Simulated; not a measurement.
## Point defect: Fe on a Ga site in Ga2O3

Level of theory: DFT PBE, scalar-relativistic, plane waves, PAW. Run with 420 eV cutoff, 2×2×2 k-mesh, shifted by half a step, Gaussian smearing of 0.01 eV, collinear spin.

Host crystal, relaxed:

```xyz
10
Lattice="6.2271 -1.5416 0.0062 6.2271 1.5416 0.0062 -1.3980 0.0000 5.7089" Properties=species:S:1:pos:R:3 pbc="T T T"
Ga    3.2943    0.0000    3.9196
Ga    7.7619    0.0000    1.8018
Ga   11.0473    0.0000    1.1832
Ga    0.0089    0.0000    4.5382
O     5.2375    0.0000    4.2498
O     5.8187    0.0000    1.4716
O     9.6819    0.0000    2.4975
O     1.3743    0.0000    3.2239
O     1.8837    0.0000    0.6255
O     9.1725    0.0000    5.0959
```

Supercell of 60 atoms, rows in host cell vectors: -1 2 1; -2 1 -1; 1 -2 1. Atoms relax at the host's cell from a start displaced at random by 0.06 Å near the defect, so other minima may exist. The cell is small, so energies carry finite-size errors of tenths of an eV. The host's Kohn–Sham gap is 2.01 eV. Atoms are taken from and returned to the elements' standard states.

Defect: Fe on a Ga site set at (0.341, 0.341, 0.686) of the host cell. Before relaxation its nearest neighbours are 3 O at 1.97 Å, 1 O at 2.04 Å, 2 O at 2.11 Å.

```tsv
charge	E_f at the valence band top (eV)	moment (μB)	largest move (Å)	atoms near the site
0	1.80	5.00	0.06	2 O at 1.96 Å, 1 O at 1.98 Å, 1 O at 2.09 Å, 2 O at 2.18 Å
```

Cost: 2 runs of about 66 core-minutes in all, on Intel Xeon Processor @ 2.50GHz (Skylake/Cascade Lake) (shared hosts).